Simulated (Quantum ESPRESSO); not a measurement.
# Cr (Im-3m) in Quantum ESPRESSO: further runs, part 2 of 2

Quantum ESPRESSO 7.5.

### Step 3. Wannier functions, PBEsol, collinear spin, ferromagnetic start

pw.in reads:

```
&CONTROL
  calculation = 'scf'
  prefix = 'pwscf'
  outdir = './tmp'
  pseudo_dir = './pseudo'
  tprnfor = .true.
  tstress = .true.
  disk_io = 'low'
/
&SYSTEM
  ibrav = 0
  nat = 1
  ntyp = 1
  ecutwfc = 45
  ecutrho = 360
  nbnd = 16
  occupations = 'smearing'
  smearing = 'fd'
  degauss = 0.00367493
  nspin = 2
  starting_magnetization(1) = 0.2143
/
&ELECTRONS
  conv_thr = 2d-10
  electron_maxstep = 120
  mixing_beta = 0.3
/
ATOMIC_SPECIES
Cr    51.9961 cr_pbesol_v1.5.uspp.F.UPF
CELL_PARAMETERS angstrom
  -1.4844496776    1.4844496776    1.4844496776
   1.4844496776   -1.4844496776    1.4844496776
   1.4844496776    1.4844496776   -1.4844496776
ATOMIC_POSITIONS crystal
Cr     0.0000000000    0.0000000000    0.0000000000
K_POINTS automatic
9 9 9 0 0 0
```

nscf.in reads:

```
&CONTROL
  calculation = 'nscf'
  prefix = 'pwscf'
  outdir = './tmp'
  pseudo_dir = './pseudo'
  disk_io = 'low'
/
&SYSTEM
  ibrav = 0
  nat = 1
  ntyp = 1
  ecutwfc = 45
  ecutrho = 360
  nbnd = 21
  occupations = 'smearing'
  smearing = 'fd'
  degauss = 0.00367493
  nspin = 2
  starting_magnetization(1) = 0.2143
  nosym = .true.
  noinv = .true.
/
&ELECTRONS
  conv_thr = 1d-09
  electron_maxstep = 120
  mixing_beta = 0.3
  diago_full_acc = .true.
/
ATOMIC_SPECIES
Cr    51.9961 cr_pbesol_v1.5.uspp.F.UPF
CELL_PARAMETERS angstrom
  -1.4844496776    1.4844496776    1.4844496776
   1.4844496776   -1.4844496776    1.4844496776
   1.4844496776    1.4844496776   -1.4844496776
ATOMIC_POSITIONS crystal
Cr     0.0000000000    0.0000000000    0.0000000000
K_POINTS crystal
343
  0.00000000   0.00000000   0.00000000 2.91545190e-03
  0.00000000   0.00000000   0.14285714 2.91545190e-03
  0.00000000   0.00000000   0.28571429 2.91545190e-03
  0.00000000   0.00000000   0.42857143 2.91545190e-03
  0.00000000   0.00000000   0.57142857 2.91545190e-03
  0.00000000   0.00000000   0.71428571 2.91545190e-03
[... 335 lines left out ...]
  0.85714286   0.85714286   0.71428571 2.91545190e-03
  0.85714286   0.85714286   0.85714286 2.91545190e-03
```

pw2wan_up.in reads:

```
&INPUTPP
  prefix = 'pwscf'
  outdir = './tmp'
  seedname = 'w_up'
  write_mmn = .true.
  write_amn = .true.
  spin_component = 'up'
/
```

pw2wan_dn.in reads:

```
&INPUTPP
  prefix = 'pwscf'
  outdir = './tmp'
  seedname = 'w_dn'
  write_mmn = .true.
  write_amn = .true.
  spin_component = 'down'
/
```

bands.in reads:

```
&CONTROL
  calculation = 'bands'
  prefix = 'pwscf'
  outdir = './tmp'
  pseudo_dir = './pseudo'
  disk_io = 'low'
/
&SYSTEM
  ibrav = 0
  nat = 1
  ntyp = 1
  ecutwfc = 45
  ecutrho = 360
  nbnd = 21
  occupations = 'smearing'
  smearing = 'fd'
  degauss = 0.00367493
  nspin = 2
  starting_magnetization(1) = 0.2143
/
&ELECTRONS
  conv_thr = 1d-08
  electron_maxstep = 120
  mixing_beta = 0.3
  diago_full_acc = .true.
/
ATOMIC_SPECIES
Cr    51.9961 cr_pbesol_v1.5.uspp.F.UPF
CELL_PARAMETERS angstrom
  -1.4844496776    1.4844496776    1.4844496776
   1.4844496776   -1.4844496776    1.4844496776
   1.4844496776    1.4844496776   -1.4844496776
ATOMIC_POSITIONS crystal
Cr     0.0000000000    0.0000000000    0.0000000000
K_POINTS crystal
56
  0.00000000   0.00000000   0.00000000 1
  0.04166700  -0.04166700   0.04166700 1
  0.08333300  -0.08333300   0.08333300 1
  0.12500000  -0.12500000   0.12500000 1
  0.16666700  -0.16666700   0.16666700 1
  0.20833300  -0.20833300   0.20833300 1
[... 48 lines left out ...]
  0.04166700   0.04166700   0.45833300 1
  0.00000000   0.00000000   0.50000000 1
```

w_up.win reads:

```
num_wann = 9
num_bands = 17
guiding_centres = true
dis_froz_max = 19.7
dis_num_iter = 600
dis_mix_ratio = 0.5
dis_conv_tol = 1.0d-9
num_iter = 400
conv_tol = 1.0d-9
conv_window = 4
num_print_cycles = 40
fermi_energy = 16.6976
bands_plot = true
write_hr = true
mp_grid = 7 7 7
exclude_bands = 1-4
spin = up
begin projections
Cr: s;p;d
end projections
begin unit_cell_cart
ang
 -1.4844496776   1.4844496776   1.4844496776
  1.4844496776  -1.4844496776   1.4844496776
  1.4844496776   1.4844496776  -1.4844496776
end unit_cell_cart
begin atoms_frac
Cr   0.0000000000   0.0000000000   0.0000000000
end atoms_frac
begin kpoint_path
G   0.0000000000   0.0000000000   0.0000000000  H   0.5000000000  -0.5000000000   0.5000000000
H   0.5000000000  -0.5000000000   0.5000000000  N   0.0000000000   0.0000000000   0.5000000000
N   0.0000000000   0.0000000000   0.5000000000  G   0.0000000000   0.0000000000   0.0000000000
G   0.0000000000   0.0000000000   0.0000000000  P   0.2500000000   0.2500000000   0.2500000000
P   0.2500000000   0.2500000000   0.2500000000  H   0.5000000000  -0.5000000000   0.5000000000
P   0.2500000000   0.2500000000   0.2500000000  N   0.0000000000   0.0000000000   0.5000000000
end kpoint_path
bands_num_points = 12
begin kpoints
  0.00000000   0.00000000   0.00000000
  0.00000000   0.00000000   0.14285714
  0.00000000   0.00000000   0.28571429
  0.00000000   0.00000000   0.42857143
  0.00000000   0.00000000   0.57142857
  0.00000000   0.00000000   0.71428571
[... 335 lines left out ...]
  0.85714286   0.85714286   0.71428571
  0.85714286   0.85714286   0.85714286
end kpoints
```

w_dn.win reads:

```
num_wann = 9
num_bands = 17
guiding_centres = true
dis_froz_max = 18.7
dis_num_iter = 600
dis_mix_ratio = 0.5
dis_conv_tol = 1.0d-9
num_iter = 400
conv_tol = 1.0d-9
conv_window = 4
num_print_cycles = 40
fermi_energy = 16.6976
bands_plot = true
write_hr = true
mp_grid = 7 7 7
exclude_bands = 1-4
spin = down
begin projections
Cr: s;p;d
end projections
begin unit_cell_cart
ang
 -1.4844496776   1.4844496776   1.4844496776
  1.4844496776  -1.4844496776   1.4844496776
  1.4844496776   1.4844496776  -1.4844496776
end unit_cell_cart
begin atoms_frac
Cr   0.0000000000   0.0000000000   0.0000000000
end atoms_frac
begin kpoint_path
G   0.0000000000   0.0000000000   0.0000000000  H   0.5000000000  -0.5000000000   0.5000000000
H   0.5000000000  -0.5000000000   0.5000000000  N   0.0000000000   0.0000000000   0.5000000000
N   0.0000000000   0.0000000000   0.5000000000  G   0.0000000000   0.0000000000   0.0000000000
G   0.0000000000   0.0000000000   0.0000000000  P   0.2500000000   0.2500000000   0.2500000000
P   0.2500000000   0.2500000000   0.2500000000  H   0.5000000000  -0.5000000000   0.5000000000
P   0.2500000000   0.2500000000   0.2500000000  N   0.0000000000   0.0000000000   0.5000000000
end kpoint_path
bands_num_points = 12
begin kpoints
  0.00000000   0.00000000   0.00000000
  0.00000000   0.00000000   0.14285714
  0.00000000   0.00000000   0.28571429
  0.00000000   0.00000000   0.42857143
  0.00000000   0.00000000   0.57142857
  0.00000000   0.00000000   0.71428571
[... 335 lines left out ...]
  0.85714286   0.85714286   0.71428571
  0.85714286   0.85714286   0.85714286
end kpoints
```

Potentials or basis: GBRV 1.5 PBEsol.

Command:

```bash
OMP_NUM_THREADS=1 pw.x -in pw.in > pw.out
OMP_NUM_THREADS=1 pw.x -in nscf.in > nscf.out
wannier90.x -pp w_up
OMP_NUM_THREADS=1 pw2wannier90.x -in pw2wan_up.in > pw2wan_up.out
wannier90.x w_up
wannier90.x -pp w_dn
OMP_NUM_THREADS=1 pw2wannier90.x -in pw2wan_dn.in > pw2wan_dn.out
wannier90.x w_dn
OMP_NUM_THREADS=1 pw.x -in bands.in > bands.out
```

pw.out:

```text
This program is part of the open-source Quantum ESPRESSO suite
     for quantum simulation of materials; please cite
[... 9 lines left out ...]
     --------------------
     sticks:   dense  smooth     PW     G-vecs:    dense   smooth      PW
     Sum         631     315    103                10149     3559     683

     Using Slab Decomposition

     bravais-lattice index     =            0
     lattice parameter (alat)  =       4.8588  a.u.
     unit-cell volume          =      88.2984 (a.u.)^3
     number of atoms/cell      =            1
     number of atomic types    =            1
     number of electrons       =        14.00
     number of Kohn-Sham states=           16
     kinetic-energy cutoff     =      45.0000  Ry
     charge density cutoff     =     360.0000  Ry
     scf convergence threshold =      2.0E-10
     mixing beta               =       0.3000
     number of iterations used =            8  plain     mixing
     Exchange-correlation= SLA  PW   PSX  PSC
                           (   1   4  10   8   0   0   0)

     celldm(1)=   4.858755  celldm(2)=   0.000000  celldm(3)=   0.000000
     celldm(4)=   0.000000  celldm(5)=   0.000000  celldm(6)=   0.000000

     crystal axes: (cart. coord. in units of alat)
               a(1) = (  -0.577350   0.577350   0.577350 )
               a(2) = (   0.577350  -0.577350   0.577350 )
               a(3) = (   0.577350   0.577350  -0.577350 )

     reciprocal axes: (cart. coord. in units 2 pi/alat)
               b(1) = ( -0.000000  0.866025  0.866025 )
               b(2) = (  0.866025 -0.000000  0.866025 )
               b(3) = (  0.866025  0.866025  0.000000 )

[... 311 lines left out ...]
     iteration # 20     ecut=    45.00 Ry     beta= 0.30
     Davidson diagonalization with overlap
     ethr =  1.18E-11,  avg # of iterations =  1.0

     negative rho (up, down):  4.952E-04 4.952E-04

     Magnetic moment per site  (integrated on atomic sphere of radius R)
     atom   1 (R=0.412)  charge= 12.3068  magn=  0.0000

     End of self-consistent calculation

 ------ SPIN UP ------------

          k = 0.0000 0.0000 0.0000 (   429 PWs)   bands (ev):

   -54.9667 -26.0227 -26.0227 -26.0227   9.2280  15.9149  15.9149  15.9149
    17.6349  17.6349  37.9713  37.9713  37.9713  44.0703  44.0703  47.0276
[... 168 lines left out ...]
   -54.7528 -26.4598 -26.4464 -26.4464  13.1443  13.1491  18.4754  18.4754
    18.6696  24.9619  26.6796  26.6796  32.3491  33.0201  37.9681  49.8180

 ------ SPIN DOWN ----------

          k = 0.0000 0.0000 0.0000 (   429 PWs)   bands (ev):

   -54.9667 -26.0227 -26.0227 -26.0227   9.2280  15.9149  15.9149  15.9149
    17.6350  17.6350  37.9713  37.9713  37.9713  44.0703  44.0703  47.0276
[... 168 lines left out ...]
   -54.7528 -26.4598 -26.4464 -26.4464  13.1443  13.1491  18.4754  18.4754
    18.6696  24.9619  26.6796  26.6796  32.3491  33.0201  37.9681  49.8179

     the Fermi energy is    16.6976 ev

!    total energy              =    -175.37517618 Ry
     estimated scf accuracy    <          1.1E-11 Ry
     smearing contrib. (-TS)   =      -0.00055715 Ry
     internal energy E=F+TS    =    -175.37461902 Ry

     The total energy is F=E-TS. E is the sum of the following terms:
     one-electron contribution =     -65.34062740 Ry
     hartree contribution      =      39.19238308 Ry
     xc contribution           =     -22.08946687 Ry
     ewald contribution        =    -127.13690784 Ry

     total magnetization       =     0.00 Bohr mag/cell
     absolute magnetization    =     0.00 Bohr mag/cell

     convergence has been achieved in  20 iterations

     negative rho (up, down):  4.952E-04 4.952E-04

     Forces acting on atoms (cartesian axes, Ry/au):

     atom    1 type  1   force =     0.00000000    0.00000000    0.00000000

     Total force =     0.000000     Total SCF correction =     0.000000

     Computing stress (Cartesian axis) and pressure

     negative rho (up, down):  4.952E-04 4.952E-04
          total   stress  (Ry/bohr**3)                   (kbar)     P=     -324.14
  -0.00220345  -0.00000000  -0.00000000         -324.14       -0.00       -0.00
  -0.00000000  -0.00220345  -0.00000000           -0.00     -324.14       -0.00
  -0.00000000  -0.00000000  -0.00220345           -0.00       -0.00     -324.14

=------------------------------------------------------------------------------=
   JOB DONE.
=------------------------------------------------------------------------------=
```

w_up-pp.out:

```text
y           z                         |
 |            ---        --------------------------------                     |
 |             1         0.302334    0.302334    0.000000                     |
 |             2         0.302334    0.000000    0.302334                     |
 |             3         0.000000    0.302334    0.302334                     |
 |             4         0.000000   -0.302334    0.302334                     |
 |             5        -0.302334    0.000000    0.302334                     |
 |             6        -0.302334    0.302334    0.000000                     |
 +----------------------------------------------------------------------------+

 *============================================================================*

 Starting a new Wannier90 calculation ...

 Exiting... w_up.nnkp written.
```

Results:

* Free energy: -2386.1008 eV
* Pressure: -32.4 GPa
* Band gap on the k mesh: none (metal or under the smearing width)
* Net moment: 0.00 μB per cell
* Absolute moment: 0.00 μB per cell
* Valence electrons inside the program's atomic spheres: Cr 12.31
* Total Wannier spread: 13.39 Å² over 18 functions
* RMS miss of the Wannier bands: 0.009 eV

Levels at the corners of the path, in eV from the Fermi level:
Spin up:
```tsv
point	band 5	band 6	band 7	band 8	band 9	band 10
Γ	-7.47	-0.78	-0.78	-0.78	0.94	0.94
H	-3.67	-3.67	2.07	2.07	2.07	9.44
N	-3.91	-2.09	0.79	0.93	1.21	2.39
Γ	-7.47	-0.78	-0.78	-0.78	0.94	0.94
P	-2.06	-2.06	-2.06	1.26	1.26	9.11
H	-3.67	-3.67	2.07	2.07	2.07	9.44
P	-2.06	-2.06	-2.06	1.26	1.26	9.11
N	-3.91	-2.09	0.79	0.93	1.21	2.39
```
Spin down:
```tsv
point	band 5	band 6	band 7	band 8	band 9	band 10
Γ	-7.47	-0.78	-0.78	-0.78	0.94	0.94
H	-3.67	-3.67	2.07	2.07	2.07	9.44
N	-3.91	-2.09	0.79	0.93	1.21	2.39
Γ	-7.47	-0.78	-0.78	-0.78	0.94	0.94
P	-2.06	-2.06	-2.06	1.26	1.26	9.11
H	-3.67	-3.67	2.07	2.07	2.07	9.44
P	-2.06	-2.06	-2.06	1.26	1.26	9.11
N	-3.91	-2.09	0.79	0.93	1.21	2.39
```

Spin up: Wannier functions:
```tsv
function	nearest atom	distance (Å)	spread (Å²)	on-site energy from the reference level (eV)
1	1 Cr	0.84	0.96	10.50
2	1 Cr	0.94	0.90	11.57
3	1 Cr	0.84	0.95	10.53
4	1 Cr	0.94	0.90	11.48
5	1 Cr	0.21	0.65	2.91
6	1 Cr	0.06	0.55	1.29
7	1 Cr	0.02	0.54	0.88
8	1 Cr	0.22	0.66	2.93
9	1 Cr	0.06	0.56	1.29
```
Spin down: Wannier functions:
```tsv
function	nearest atom	distance (Å)	spread (Å²)	on-site energy from the reference level (eV)
1	1 Cr	0.82	0.96	10.34
2	1 Cr	0.94	0.90	11.58
3	1 Cr	0.83	0.95	10.41
4	1 Cr	0.91	0.91	11.29
5	1 Cr	0.22	0.66	3.03
6	1 Cr	0.06	0.55	1.27
7	1 Cr	0.02	0.53	0.90
8	1 Cr	0.26	0.69	3.35
9	1 Cr	0.06	0.56	1.24
```

Parts of the spread (Å²): spin up: invariant 5.70, diagonal 0.003, off-diagonal 0.97, total 6.67; spin down: invariant 5.71, diagonal 0.003, off-diagonal 1.01, total 6.72. Against the direct bands the interpolation misses by 9 meV (root mean square) and 33 meV at most, for states up to 1 eV over the reference level.

Caveat: the k mesh is coarse; the starting moments collapsed, and a magnetic state may lie lower; the pressure on the cell as given is tens of GPa; the Wannier minimisation didn't converge.
